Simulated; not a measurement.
# CSO: band structure with HSE06

The system is CSO.

```
S O C
1.0
     2.60072   -3.62786    0.00000
     2.60072    3.62786    0.00000
    -0.93099    0.00000    4.14162
S O C
1 1 1
Direct
  0.31168 0.31168 0.99850
  0.78374 0.78374 0.43643
  0.58039 0.58039 0.24835
```

The cell comes from a database or a generator and needn't be the stable form of this composition.

```
Program                             : unnamed code
Task                                : band structure
Functional                          : HSE06
Potentials or basis                 : built-in PAW
Cutoff                              : 420 eV (not typed: the program's choice for these potentials)
k mesh                              : 4 × 4 × 4
Occupations                         : fermi-dirac, width 0.05 eV
Spin                                : no spin polarisation
Path                                : [["G", "Y", "F", "H", "Z", "I", "F1"], ["H1", "Y1", "X", "G", "N"], ["M", "G"]]
Points for each segment of the path : 4
```

| Quantity | Value |
| --- | --- |
| Pressure | -2.0 GPa |
| Largest force | 2.364 eV/Å |
| Band gap on the k mesh | 6.24 eV, indirect (least direct gap 6.35 eV) |
| Band gap along the path | 6.20 eV, indirect (least direct gap 6.29 eV) |

Forces on the atoms (eV/Å):
```
S    0.227  0.000  0.200
O   -1.782  0.000 -1.555
C    1.555  0.000  1.355
```

Stress tensor (GPa, compression positive):
```
-3.26  0.00 -3.31
 0.00  0.02  0.00
-3.31  0.00 -2.63
```

Levels at the corners of the path, in eV from the valence-band top:
| point | band 4 | band 5 | band 6 | band 7 | band 8 | band 9 | band 10 | band 11 | band 12 | band 13 |
| --- | --- | --- | --- | --- | --- | --- | --- | --- | --- | --- |
| Γ | -4.72 | -4.65 | -4.47 | -0.19 | -0.07 | 6.28 | 6.29 | 6.80 | 9.97 | 12.58 |
| Y | -5.05 | -4.95 | -4.70 | -0.36 | -0.33 | 6.67 | 6.85 | 8.81 | 10.37 | 11.38 |
| F | -5.08 | -4.96 | -4.87 | -0.50 | -0.47 | 6.96 | 7.12 | 9.21 | 10.33 | 11.32 |
| H | -5.06 | -4.93 | -4.57 | -0.23 | -0.15 | 6.45 | 6.59 | 8.58 | 10.42 | 11.36 |
| Z | -5.26 | -4.73 | -4.70 | -0.54 | -0.02 | 6.56 | 7.05 | 9.27 | 9.94 | 10.54 |
| I | -5.12 | -4.97 | -4.85 | -0.57 | -0.49 | 7.02 | 7.20 | 9.27 | 10.28 | 11.41 |
| F1 | -5.08 | -4.96 | -4.87 | -0.50 | -0.47 | 6.96 | 7.12 | 9.21 | 10.33 | 11.32 |
| H1 | -5.06 | -4.93 | -4.57 | -0.23 | -0.15 | 6.45 | 6.59 | 8.58 | 10.42 | 11.36 |
| Y1 | -5.05 | -4.95 | -4.70 | -0.36 | -0.33 | 6.67 | 6.85 | 8.81 | 10.37 | 11.38 |
| X | -5.11 | -4.69 | -4.50 | -0.24 | -0.19 | 6.24 | 6.58 | 8.48 | 10.43 | 11.18 |
| Γ | -4.72 | -4.65 | -4.47 | -0.19 | -0.07 | 6.28 | 6.29 | 6.80 | 9.97 | 12.58 |
| N | -5.15 | -4.81 | -4.58 | -0.19 | -0.08 | 6.31 | 6.64 | 8.54 | 9.85 | 12.01 |
| M | -5.20 | -4.80 | -4.68 | -0.43 | 0.00 | 6.47 | 6.84 | 9.23 | 10.13 | 10.56 |
| Γ | -4.72 | -4.65 | -4.47 | -0.19 | -0.07 | 6.28 | 6.29 | 6.80 | 9.97 | 12.58 |

Wall time 45 s on 1 × NVIDIA H100 80GB HBM3 with 2 threads of AMD EPYC 7R13 Processor (Zen 3) (shared host), peak memory 2 GiB.

Caveat: the PAW data sets come from PBE, with cores solved anew for the run's functional, which leaves a small shift of forces and pressure; forces of over 1 eV/Å show positions far from the minimum, so gaps and moduli don't describe the material at rest; the thresholds are loose for stress.
